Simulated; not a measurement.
**Equation of state of NaIn**

```xyz
4
Lattice="0.0000 3.6660 3.6660 3.6660 0.0000 3.6660 3.6660 3.6660 0.0000" Properties=species:S:1:pos:R:3 pbc="T T T"
Na    0.0000    0.0000    0.0000
Na    1.8330    1.8330    1.8330
In    3.6660    3.6660    3.6660
In    5.4990    5.4990    5.4990
```

The cell is COD entry 1538895, as deposited and not checked against the literature; nothing was relaxed.

No spin–orbit coupling, which matters for the heavy atoms here.

Levels of theory: DFT, PBEsol, all-electron LAPW, scalar-relativistic; DFT, PBEsol, PAW with the program's default frozen-core files, scalar-relativistic.

For LAPW: a Γ-centred 9×9×9 k mesh, Fermi–Dirac smearing of 0.08 eV, basis error target 1 meV/atom, no spin polarisation. PAW takes a cutoff of 420 eV at this cell (files made with PBE, cores remade for this functional). The runs share mesh, smearing and spin set-up. Plane-wave (PAW) pressures include the program's estimate of the Pulay term.

The cell above is scaled evenly, with fractional coordinates and shape held.

```
V/V(cell)  V (Å³/atom)  P, LAPW (GPa)  P, PAW (GPa)  free energy over the lowest listed, PAW (meV/atom)
   0.9400       23.157           1.64          1.63                                                 6.3
   0.9600       23.649           0.96          0.96                                                 2.3
   0.9800       24.142           0.36          0.35                                                 0.3
   0.9900       24.388           0.08          0.08                                                 0.0
   1.0000       24.635          -0.18         -0.18                                                 0.1
   1.0100       24.881              ?             ?                                                   ?
   1.0200       25.127          -0.66         -0.66                                                 1.4
   1.0400       25.620          -1.09         -1.09                                                 4.1
   1.0600       26.113          -1.47         -1.47                                                 8.0
```

(1) Fill in the row V/V(cell) = 1.0100.

(2) What do Birch–Murnaghan fits to the pressures give?

Answers

(1) P, LAPW (GPa) = -0.43, P, PAW (GPa) = -0.43, free energy over the lowest listed, PAW (meV/atom) = 0.6.

(2) LAPW: V0 = 24.46 Å³/atom, B0 = 26 GPa, B0′ = 4.7; PAW: V0 = 24.46 Å³/atom, B0 = 26 GPa, B0′ = 4.7.

Timing: 18 timed runs behind this (inputs of 4 atoms) took 7 to 70 s of wall time each (median 33 s), on one thread of Arm Neoverse V1. Launch command: `dft run input.yaml --threads 1 --pin off --max-ram 4096MiB --backend cpu --events-out ev --progress --plain --runs-dir out`. The hosts were shared, and the program was a development build.
